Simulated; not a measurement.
Ti3AlC2: do energies and stresses tell the same story?

Level of theory: DFT PBEsol, scalar-relativistic, plane waves, PAW.

Settings: cutoff 420 eV, Γ-centred mesh 12×12×2 on the computed 12-atom cell, Gaussian smearing of 0.10 eV; no spin polarisation.

Relaxed cell: P6_3/mmc, a = 3.050 Å, b = 3.050 Å, c = 18.503 Å, α = 90.00°, β = 90.00°, γ = 120.00°, 12 atoms in the primitive cell. Whether it is the stable form of this composition wasn't checked.

Energies at zero smearing and pressures from the stress tensor, at volumes with shape and atoms relaxed:
| V (Å³/atom) | E − E(first) (meV/atom) | P (GPa) |
| --- | --- | --- |
| 11.680 | 0.00 | 11.84 |
| 12.053 | -19.91 | 5.45 |
| 12.426 | -26.06 | 0.00 |
| 12.799 | -20.53 | -4.61 |
| 13.171 | -5.15 | -8.49 |

Check P = −dE/dV between neighbouring volumes, and get the bulk modulus from the pressures alone.

With 1 eV/Å³ = 160.2 GPa:
```
middle V (Å³/atom)  −ΔE/ΔV (GPa) mean P (GPa)
            11.867         8.558         8.646
            12.239         2.643         2.724
            12.612        -2.376        -2.305
            12.985        -6.614        -6.552
```

The two differ by 0.09 GPa at most. The mean of two end pressures misses the average over a step by about ΔV² P″/12, up to 0.08 GPa here; with that taken off 0.01 GPa remains. Around V = 12.426 Å³/atom, the two neighbours give B = −V ΔP/ΔV = 12.426 × 10.06 / 0.746 = 167.6 GPa, against B0 = 166.7 GPa from the Birch–Murnaghan fit of the energies.

Wall time of the runs with 12 atoms in the input, where recorded: PBEsol single point, 12 s on 4 threads of Intel Xeon 6975P-C (Granite Rapids); PBEsol cell relaxation, 19 s on 2 threads of AMD EPYC 9R45 (Zen 5); PBEsol fixed-volume relaxation (7 runs), 15 to 22 s each on 4 threads of Intel Xeon 6975P-C (Granite Rapids). This isn't a like-for-like benchmark. The hosts were shared with other jobs. The program was a development build.
